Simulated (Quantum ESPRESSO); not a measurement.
B2W: single point with PBEsol

Crystal: B2W.

```xyz
3
Lattice="3.0200 0.0000 0.0000 -1.5100 2.6154 0.0000 0.0000 0.0000 3.0500" Properties=species:S:1:pos:R:3 pbc="T T T"
W    -0.0018    0.0072   -0.0178
B     1.4904    0.8606    1.5422
B    -0.0103    1.7911    1.5094
```

The cell isn't the ideal one: atoms moved at random, drawn with an rms of 0.05 Å.

```json
{
 "Program": "Quantum ESPRESSO 7.5",
 "Task": "single point",
 "Functional": "PBEsol",
 "Potentials or basis": "GBRV 1.5 PBEsol",
 "Cutoff": "762 eV",
 "Density cutoff": "6095 eV",
 "k mesh": "10 × 10 × 9",
 "Occupations": "fermi-dirac, width 0.05 eV",
 "Spin": "no spin polarisation"
}
```

| Property | Result |
| --- | --- |
| Pressure | 31.1 GPa |
| Largest force | 1.055 eV/Å |
| Band gap on the k mesh | none (metal or under the smearing width) |

Forces in eV/Å, atoms in the order of the input:
```
W   -0.099  0.039  0.376
B    0.176  0.954 -0.415
B   -0.077 -0.994  0.039
```

Stress tensor (GPa, compression positive):
```
26.32  0.07 -0.17
 0.07 26.28 -0.12
-0.17 -0.12 40.83
```

Levels at points of the mesh, in eV from the Fermi level:
```tsv
k point	band 6	band 7	band 8	band 9	band 10	band 11	band 12	band 13	band 14	band 15
(0.00, 0.00, 0.00)	-6.51	-6.23	-6.08	-3.71	0.31	0.44	2.93	3.14	3.51	3.80
(0.00, -0.50, 0.00)	-11.19	-6.43	-6.24	-5.35	-0.70	1.15	1.41	2.30	5.82	7.00
(0.50, -0.50, 0.00)	-11.31	-6.55	-6.41	-5.54	-0.63	1.45	1.65	2.33	5.68	7.01
(-0.50, 0.00, 0.00)	-11.33	-6.59	-6.44	-5.58	-0.62	1.46	1.76	2.33	5.65	7.03
```

Wall time 62 s on 2 MPI ranks on Arm Neoverse V1, with other jobs on the host, peak memory 0.4 GiB a rank.

The run has no spin-orbit coupling, so splittings on W are missing.
